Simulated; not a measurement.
**TaP: response to a stretch of c alone**

The task here is to estimate one member of a computed series from the others.

Method: DFT PBEsol, scalar-relativistic, plane waves, PAW.

2 further runs of the same task are left out: 2 set aside as unsound or not needed.

## Starting point

Symmetry: P-6m2, No. 187, hexagonal system. The conventional cell has a = 3.282 Å, b = 3.282 Å, c = 3.317 Å, α = 90.00°, β = 90.00°, γ = 120.00°. Ta (site symmetry -6m2) has 6 P at 2.52 Å as nearest neighbours. P (site symmetry -6m2) has 6 Ta at 2.52 Å as nearest neighbours.

Coordinates:

```
Ta P
1.0
     3.28213    0.00000    0.00000
    -1.64107    2.84241    0.00000
     0.00000    0.00000    3.31682
Ta P
1 1
Direct
  0.66667 0.33333 0.00000
  0.00000 0.00000 0.50000
```

It goes back to an entry of the Materials Project, which need not be the stable form.

This cell was relaxed beforehand with the same method: volume 15.47 Å³/atom, gap on the mesh none (metal).

The unstrained cell comes from an earlier run at this level (2 atoms, E(σ→0) -10548.5960 eV, gap none (metal)).

Set-up of the first run:

File input.yaml:

```yaml
crystal:
  lattice:
    - [3.2821338892, 0.0, 0.0]
    - [-1.6410669446, 2.8424113267, 0.0]
    - [0.0, 0.0, 3.2836540842]
  atoms:
    - { symbol: Ta, position: [0.6666666667, 0.3333333333, 0.0] }
    - { symbol: P, position: [0.0, 0.0, 0.5] }
basis:
  ecutwfc: 420
kpoints:
  mp_grid: { grid: [15, 15, 12] }
hamiltonian:
  xc: pbesol
scf:
  occupations: { method: gaussian, width: 0.1 }
output:
  forces: true
  stress: true
  eigenvalues: true
```

Steps of the session up to this table: Strain -1.0 %; The cell strained by +1.0 %; At -2.0 %; The cell strained by +2.0 %; The cell strained by -3.0 %; Strain +3.0 %.

One table of the session follows, with a row left open; its other results are not shown here.

Lengths are those of the vectors of the cell that was run; stresses in GPa:

```
strain (%)  ΔE (meV/atom)  c (Å)
      -3.0           20.4  3.217
      -2.0            8.8  3.250
      -1.0            2.1  3.284
      +0.0            0.0  3.317
      +1.0            2.1  3.350
      +2.0              ?      ?
      +3.0           18.5  3.416
```

**Question.** Estimate the row for strain (%) = +2.0.

Worked estimate for «ΔE (meV/atom)». A straight line through the neighbours (1.0, 2.1) and (3.0, 18.5) gives 2.1 + (18.5 − 2.1) × (2.0 − 1.0) / (3.0 − 1.0) = 10.3; a parabola fitted to 3 rows on both sides gives 8.3.

**Answer.** ΔE (meV/atom): 8.4; c (Å): 3.383. In «ΔE (meV/atom)» the line misses by +1.9 and the parabola by -0.1.

ΔE is over the unstrained cell. Stress in GPa, positive in compression, on the Cartesian axes of the input. 

Wall times with 2 atoms in the input: PBEsol single point (7 runs), 7.3 to 16 s each; PBEsol cell relaxation, 48 s. They ran on one thread (processor not recorded). This isn't a like-for-like benchmark. The program was a development build.
